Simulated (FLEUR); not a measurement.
# YN (Fm-3m) in FLEUR: notebook

One crystal, YN, is run at these levels: PBE, LDA (Wigner correlation); tasks: density of states, equation of state.

All numbers are computed with FLEUR MaX-R8.1 (patched build s14); they aren't measurements. Logs are shortened: lines on timing, memory, paths and dates and some standing lists are left out, and cuts for length are marked.

**1. Starting point**

Symmetry: Fm-3m, No. 225, cubic system. The conventional cell has a = 4.877 Å, b = 4.877 Å, c = 4.877 Å, α = 90.00°, β = 90.00°, γ = 90.00°. Y (site symmetry m-3m) has 6 N at 2.44 Å as nearest neighbours. N (site symmetry m-3m) is surrounded by 6 Y at 2.44 Å.

**2. Density of states, PBE, spin-orbit coupling, no magnetisation (cell squeezed)**

Input file inp.xml:

```xml
<?xml version="1.0" encoding="UTF-8" standalone="no"?>
<fleurInput fleurInputVersion="0.39">
   <comment>
      YN                                                                                                  
   </comment>
   <calculationSetup>
      <cutoffs Kmax="2.8" Gmax="12.7" GmaxXC="12.7" numbands="all"/>
      <scfLoop itmax="80" minDistance="0.00001" maxIterBroyd="15" imix="Anderson" alpha="0.05" precondParam="0.0" spinf="2.0"/>
      <coreElectrons ctail="T" frcor="F" kcrel="0" coretail_lmax="0"/>
      <xcFunctional name="pbe" relativisticCorrections="F"/>
      <magnetism jspins="1"/>
      <soc l_soc="T" theta="0.0" phi="0.0" spav="F"/>
      <expertModes spex="0" secvar="F"/>
      <geometryOptimization l_f="F" forcealpha="1.0" forcemix="BFGS" epsdisp="0.00001" epsforce="0.00001"/>
      <ldaU l_linMix="F" mixParam="0.05" spinf="1.0"/>
   </calculationSetup>
   <cell>
      <bzIntegration valenceElectrons="16.0" mode="gauss" fermiSmearingEnergy="0.00073499">
         <kPointListSelection listName="default-1"/>
         <!-- k-points included here -->
         <xi:include xmlns:xi="http://www.w3.org/2001/XInclude" href="kpts.xml"> </xi:include>
      </bzIntegration>
      <!-- symmetry operations included here -->
      <xi:include xmlns:xi="http://www.w3.org/2001/XInclude" href="sym.xml"> </xi:include>
      <bulkLattice scale="1.0">
[... 28 lines left out ...]
            <coreConfig>(1s1/2)</coreConfig>
            <valenceConfig>(2s1/2) (2p1/2) (2p3/2)</valenceConfig>
            <stateOccupation state="(2p1/2)" spinUp="0.500000" spinDown="0.500000"/>
            <stateOccupation state="(2p3/2)" spinUp="1.000000" spinDown="1.000000"/>
         </electronConfig>
         <energyParameters s="2" p="2" d="3" f="4"/>
         <lo type="SCLO" l="0" n="2" eDeriv="2"/>
         <lo type="SCLO" l="1" n="2" eDeriv="2"/>
         <lo type="SCLO" l="2" n="3" eDeriv="2"/>
      </species>
   </atomSpecies>
   <atomGroups>
      <atomGroup species="Yttrium (Y)">
         <relPos label="                   1">.0000000000 .0000000000 .0000000000</relPos>
         <force calculate="T" relaxXYZ="TTT"/>
      </atomGroup>
      <atomGroup species="Nitrogen (N)">
         <relPos label="                   2">1.000/2.000 1.000/2.000 1.000/2.000</relPos>
         <force calculate="T" relaxXYZ="TTT"/>
      </atomGroup>
   </atomGroups>
   <output dos="F" band="F" slice="F">
      <checks vchk="F" cdinf="F"/>
      <bandDOS minEnergy="-.5*Htr" maxEnergy="0.5*Htr" sigma="0.015" storeEVData="T"/>
      <vacuumDOS vacdos="F" integ="F" star="F" nstars="0" locx1="0.0" locy1="0.0" locx2="0.0" locy2="0.0" nstm="0" tworkf="0.0"/>
      <unfoldingBand unfoldBand="F" supercellX="1" supercellY="1" supercellZ="1"/>
      <plotting iplot="0" polar="F">
         <plot TwoD="T" vec1="  1.0  0.0  0.0" vec2="  0.0  1.0  0.0" vec3="  0.0  0.0  1.0" zero="  0.0  0.0  0.0" file="plot"/>
      </plotting>
      <chargeDensitySlicing numkpt="0" minEigenval="0.0" maxEigenval="0.0" nnne="0" pallst="F"/>
      <specialOutput eonly="F"/>
      <magneticCircularDichroism mcd="F" energyLo="-10.0" energyUp="0.0"/>
   </output>
  <!-- We include the file relax.xml here to enable relaxations (see documentation) -->
  <xi:include xmlns:xi="http://www.w3.org/2001/XInclude" href="relax.xml"> <xi:fallback/> </xi:include>
</fleurInput>
```

Input file crystal.txt:

```
YN
&input cartesian=F /
0.0000000000  2.4055432573  2.4055432573
2.4055432573  0.0000000000  2.4055432573
2.4055432573  2.4055432573  0.0000000000
1.8897261246
1.0 1.0 1.0

2
39 0.0000000000  0.0000000000  0.0000000000
7 0.5000000000  0.5000000000  0.5000000000

&soc 0.0 0.0 /
&kpt div1=6 div2=6 div3=6 gamma=T /
```

Input file inp.xml (dos):

```
<?xml version="1.0" encoding="UTF-8" standalone="no"?>
<fleurInput fleurInputVersion="0.39">
   <comment>
      YN                                                                                                  
   </comment>
   <calculationSetup>
      <cutoffs Kmax="2.8" Gmax="12.7" GmaxXC="12.7" numbands="all"/>
      <scfLoop itmax="80" minDistance="0.00001" maxIterBroyd="15" imix="Anderson" alpha="0.05" precondParam="0.0" spinf="2.0"/>
      <coreElectrons ctail="T" frcor="F" kcrel="0" coretail_lmax="0"/>
      <xcFunctional name="pbe" relativisticCorrections="F"/>
      <magnetism jspins="1"/>
      <soc l_soc="T" theta="0.0" phi="0.0" spav="F"/>
      <expertModes spex="0" secvar="F"/>
      <geometryOptimization l_f="F" forcealpha="1.0" forcemix="BFGS" epsdisp="0.00001" epsforce="0.00001"/>
      <ldaU l_linMix="F" mixParam="0.05" spinf="1.0"/>
   </calculationSetup>
   <cell>
      <bzIntegration valenceElectrons="16.0" mode="gauss" fermiSmearingEnergy="0.00073499">
         <kPointListSelection listName="default-1"/>
         <!-- k-points included here -->
         <xi:include xmlns:xi="http://www.w3.org/2001/XInclude" href="kpts.xml"> </xi:include>
      </bzIntegration>
      <!-- symmetry operations included here -->
      <xi:include xmlns:xi="http://www.w3.org/2001/XInclude" href="sym.xml"> </xi:include>
[... 29 lines left out ...]
            <coreConfig>(1s1/2)</coreConfig>
            <valenceConfig>(2s1/2) (2p1/2) (2p3/2)</valenceConfig>
            <stateOccupation state="(2p1/2)" spinUp="0.500000" spinDown="0.500000"/>
            <stateOccupation state="(2p3/2)" spinUp="1.000000" spinDown="1.000000"/>
         </electronConfig>
         <energyParameters s="2" p="2" d="3" f="4"/>
         <lo type="SCLO" l="0" n="2" eDeriv="2"/>
         <lo type="SCLO" l="1" n="2" eDeriv="2"/>
         <lo type="SCLO" l="2" n="3" eDeriv="2"/>
      </species>
   </atomSpecies>
   <atomGroups>
      <atomGroup species="Yttrium (Y)">
         <relPos label="                   1">.0000000000 .0000000000 .0000000000</relPos>
         <force calculate="T" relaxXYZ="TTT"/>
      </atomGroup>
      <atomGroup species="Nitrogen (N)">
         <relPos label="                   2">1.000/2.000 1.000/2.000 1.000/2.000</relPos>
         <force calculate="T" relaxXYZ="TTT"/>
      </atomGroup>
   </atomGroups>
   <output dos="T" band="F" slice="F">
      <checks vchk="F" cdinf="F"/>
      <bandDOS minEnergy="-0.8*Htr" maxEnergy="0.5*Htr" sigma="0.005" storeEVData="T"/>
      <vacuumDOS vacdos="F" integ="F" star="F" nstars="0" locx1="0.0" locy1="0.0" locx2="0.0" locy2="0.0" nstm="0" tworkf="0.0"/>
      <unfoldingBand unfoldBand="F" supercellX="1" supercellY="1" supercellZ="1"/>
      <plotting iplot="0" polar="F">
         <plot TwoD="T" vec1="  1.0  0.0  0.0" vec2="  0.0  1.0  0.0" vec3="  0.0  0.0  1.0" zero="  0.0  0.0  0.0" file="plot"/>
      </plotting>
      <chargeDensitySlicing numkpt="0" minEigenval="0.0" maxEigenval="0.0" nnne="0" pallst="F"/>
      <specialOutput eonly="F"/>
      <magneticCircularDichroism mcd="F" energyLo="-10.0" energyUp="0.0"/>
   </output>
  <!-- We include the file relax.xml here to enable relaxations (see documentation) -->
  <xi:include xmlns:xi="http://www.w3.org/2001/XInclude" href="relax.xml"> <xi:fallback/> </xi:include>
</fleurInput>
```

Potentials or basis: all-electron, FLAPW.

Command:

```sh
inpgen -f crystal.txt -profile fastHighL
# inp.xml edited to the form shown
fleur
# inp.xml edited to the form shown
fleur   # second run, on inp.xml (dos)
```

The log of the run:

```text
Welcome to FLEUR        (www.flapw.de)
      MaX-Release 8.1          (www.max-centre.eu)

 ========== k-point set info ==========
 Selected k-point list: default-1
 k-point list type: mesh
 6 x 6 x 6
 Number of k points: 36

 ------------Calculation Setup---------------------------
 Number of OMP-threads    :            1
 Number of basis functions:          144
 Approximate size of matrices (H+S) per k-point:         0.000 GB
 --------------------------------------------------------
 Iteration:     1   Distance:      22.25202263 me/bohr^3
 Iteration:     2   Distance:      18.42271165 me/bohr^3
 Iteration:     3   Distance:       6.51538508 me/bohr^3
 Iteration:     4   Distance:       6.06546258 me/bohr^3
 Iteration:     5   Distance:       0.82007100 me/bohr^3
 Iteration:     6   Distance:       1.52967127 me/bohr^3
 Iteration:     7   Distance:       0.43285561 me/bohr^3
 Iteration:     8   Distance:       0.37569331 me/bohr^3
 Iteration:     9   Distance:       0.01634467 me/bohr^3
 Iteration:    10   Distance:       0.05794311 me/bohr^3
 Iteration:    11   Distance:       0.01166152 me/bohr^3
 Iteration:    12   Distance:       0.01263361 me/bohr^3
 Iteration:    13   Distance:       0.00078471 me/bohr^3
 Iteration:    14   Distance:       0.00035627 me/bohr^3
 Iteration:    15   Distance:       0.00002645 me/bohr^3
 Iteration:    16   Distance:       0.00002309 me/bohr^3
 Iteration:    17   Distance:       0.00001452 me/bohr^3
 Iteration:    18   Distance:       0.00000129 me/bohr^3

 ********************************************************************
 Run finished successfully
 Stop message:
   all done
 ********************************************************************
```

output (dos):

```text
Welcome to FLEUR        (www.flapw.de)
      MaX-Release 8.1          (www.max-centre.eu)

 ========== k-point set info ==========
 Selected k-point list: default-1
 k-point list type: mesh
 6 x 6 x 6
 Number of k points: 36

 ------------Calculation Setup---------------------------
 Number of OMP-threads    :            1
 Number of basis functions:          144
 Approximate size of matrices (H+S) per k-point:         0.000 GB
 --------------------------------------------------------
 Makedos:           1
 Local                          1          11
 Local                          2          11
 Local                          3          11
 Local                          4          11
 Local                          5          11
 Local                          6          11
 Local                          7          11
 Local                          8          11
 Local                          9          11
 Local                         10          11
 Local                         11          11
 Smooth:           1
 WriteDos:           1
Local.1               Total                INT                  Sym                  MT:1s                MT:1p                MT:1d                MT:1f                MT:2s                MT:2p                MT:2d                MT:2f
 done:Local.1

 Note: DOS data (together with different weights) is also stored in the banddos.hdf file.
       A convenient way of extracting and plotting the data from that file is by making use of the

 ********************************************************************
 Run finished successfully
 Stop message:
   Charge density postprocessing done.
 ********************************************************************
```

out.xml (last iteration):

```text
<iteration numberForCurrentRun="   18" overallNumber="   18">
         <energyParameters units="Htr">
            <atomicEP atomType="1" spin="1" branch="5s" branchLowest="-1.09" branchHighest="2.56" value="0.2880040085"/>
            <atomicEP atomType="1" spin="1" branch="5p" branchLowest="-0.28" branchHighest="3.21" value="0.3957394984"/>
            <atomicEP atomType="1" spin="1" branch="4d" branchLowest="-4.93" branchHighest="1.00" value="0.4083891855"/>
            <atomicEP atomType="1" spin="1" branch="4f" branchLowest="-9.99" branchHighest="2.29" value="0.6337347499"/>
            <loAtomicEP atomType="1" spin="1" branch="4s" branchLowest="-12.93" branchHighest="-1.09" value="-1.1562069150"/>
            <loAtomicEP atomType="1" spin="1" branch="4p" branchLowest="-9.91" branchHighest="-0.28" value="-0.4275294328"/>
            <loAtomicEP atomType="1" spin="1" branch="4p" branchLowest="-9.91" branchHighest="-0.28" value="-0.4275294328"/>
            <loAtomicEP atomType="1" spin="1" branch="4d" branchLowest="-4.93" branchHighest="1.00" value="0.4077424744"/>
            <loAtomicEP atomType="1" spin="1" branch="4f" branchLowest="-9.99" branchHighest="2.29" value="0.6337329787"/>
            <atomicEP atomType="2" spin="1" branch="2s" branchLowest="-13.45" branchHighest="0.79" value="-0.1589552965"/>
            <atomicEP atomType="2" spin="1" branch="2p" branchLowest="-9.99" branchHighest="1.12" value="0.1982097360"/>
            <atomicEP atomType="2" spin="1" branch="3d" branchLowest="-9.99" branchHighest="4.54" value="0.4850144585"/>
            <atomicEP atomType="2" spin="1" branch="4f" branchLowest="-9.99" branchHighest="7.74" value="0.6458059512"/>
            <loAtomicEP atomType="2" spin="1" branch="2s" branchLowest="-13.45" branchHighest="0.79" value="-0.1589552965"/>
            <loAtomicEP atomType="2" spin="1" branch="2p" branchLowest="-9.99" branchHighest="1.12" value="0.1981042677"/>
            <loAtomicEP atomType="2" spin="1" branch="3d" branchLowest="-9.99" branchHighest="4.54" value="0.4850133303"/>
         </energyParameters>
         <eigenvalues>
            <eigenvaluesAt spin="1" ikpt="1" k_x="0.00000000" k_y="0.00000000" k_z="0.00000000">
                      -1.1618678589       -1.1618678589       -0.4476859806       -0.4476859806       -0.3948863648
                      -0.3948863648       -0.3948854215       -0.3948854215       -0.1555063026       -0.1555063026
                       0.3316129438        0.3316129438        0.3338367905        0.3338367905        0.3338373612
                       0.3338373612        0.4497512152        0.4497512152        0.4497545349        0.4497545349
                       0.4517719786        0.4517719786        0.4997833517        0.4997833517        0.5268641835
                       0.5268641835        0.5268762302        0.5268762302        0.7360015198        0.7360015198
[... 51 lines left out ...]
            </mtCharges>
            <spinDependentCharge spin="1" total="16.0000000" interstitial="3.0806861" mtSpheres="12.9193139"/>
            <totalCharge value="16.0000000000"/>
         </valenceDensity>
         <coreStates atomType="     1" atomicNumber=" 39" spin="1" kinEnergy="   3435.5751467242" eigValSum="  -1991.2032812282" lostElectrons=" 0.000013">
            <state n="1" l="0" j="0.5" energy="-618.9850801600" weight="1.0000000000"/>
            <state n="2" l="0" j="0.5" energy="-84.2758307477" weight="1.0000000000"/>
            <state n="2" l="1" j="0.5" energy="-76.8734287706" weight="1.0000000000"/>
            <state n="2" l="1" j="1.5" energy="-74.0528974138" weight="2.0000000000"/>
            <state n="3" l="0" j="0.5" energy="-12.9340548294" weight="1.0000000000"/>
            <state n="3" l="1" j="0.5" energy="-10.2116350682" weight="1.0000000000"/>
            <state n="3" l="1" j="1.5" energy="-9.7708289271" weight="2.0000000000"/>
            <state n="3" l="2" j="1.5" energy="-4.9821146013" weight="2.0000000000"/>
            <state n="3" l="2" j="2.5" energy="-4.9033097179" weight="3.0000000000"/>
         </coreStates>
         <coreStates atomType="     2" atomicNumber="  7" spin="1" kinEnergy="     44.1076619035" eigValSum="    -26.8957350808" lostElectrons=" 0.000001">
            <state n="1" l="0" j="0.5" energy="-13.4478675404" weight="1.0000000000"/>
         </coreStates>
         <allElectronCharges>
            <spinDependentCharge spin="1" total="46.0000000" interstitial="3.0806997" mtSpheres="42.9193003"/>
            <totalCharge value="45.9999999965"/>
         </allElectronCharges>
         <totalEnergy                                    value="    -3440.5483532928" units="Htr">
            <sumOfEigenvalues                            value="    -2021.6586458954">
               <coreElectrons value="-2018.0990163090"/>
               <valenceElectrons value="-3.5596295864"/>
            </sumOfEigenvalues>
            <densityCoulombPotentialIntegral value="-5417.7136735957"/>
            <densityEffectivePotentialIntegral value="-5569.6317627998"/>
            <chargeDenXCDenIntegral value="-116.7027891265"/>
            <FockExchangeEnergyValence value="0.0000000000"/>
            <FockExchangeEnergyCore value="0.0000000000"/>
            <atomTypeDependentContributions atomType="1">
               <electronNucleiInteractionDifferentMTs value="4075.2771773544"/>
               <MadelungTerm value="-21.3064845942"/>
            </atomTypeDependentContributions>
            <atomTypeDependentContributions atomType="2">
               <electronNucleiInteractionDifferentMTs value="63.1515854532"/>
               <MadelungTerm value="-3.2265968710"/>
            </atomTypeDependentContributions>
            <tkbTimesEntropy value="0.0000000000"/>
            <freeEnergy value="-3440.5483532928"/>
            <extrapolationTo0K value="-3440.5483532928"/>
         </totalEnergy>
         <densityConvergence units="me/bohr^3">
            <chargeDensity spin="1" distance="0.0000012936"/>
         </densityConvergence>
      </iteration>
```

Wall time 29 s (1 thread of Intel Xeon Platinum 8375C at 2.90GHz (Ice Lake), shared host); peak memory 0.07 GiB.

The run converged, but some of its settings lie outside the range that counts as converged (typed here: Kmax = 2.8), so its numbers aren't taken as properties of the crystal.

What came out:

- Free energy: -93622.0901 eV
- Band gap on the k mesh: 0.05 eV, indirect (least direct gap 0.36 eV)
- Valence electrons inside the program's atomic spheres: Y 8.90; N 4.02 (radii Y 2.55, N 1.66 bohr)

Caveat: the plane-wave cutoff is short for the small spheres of the light atoms, so energies, forces and moduli aren't converged.

(Part 1 of 2 ends here.)
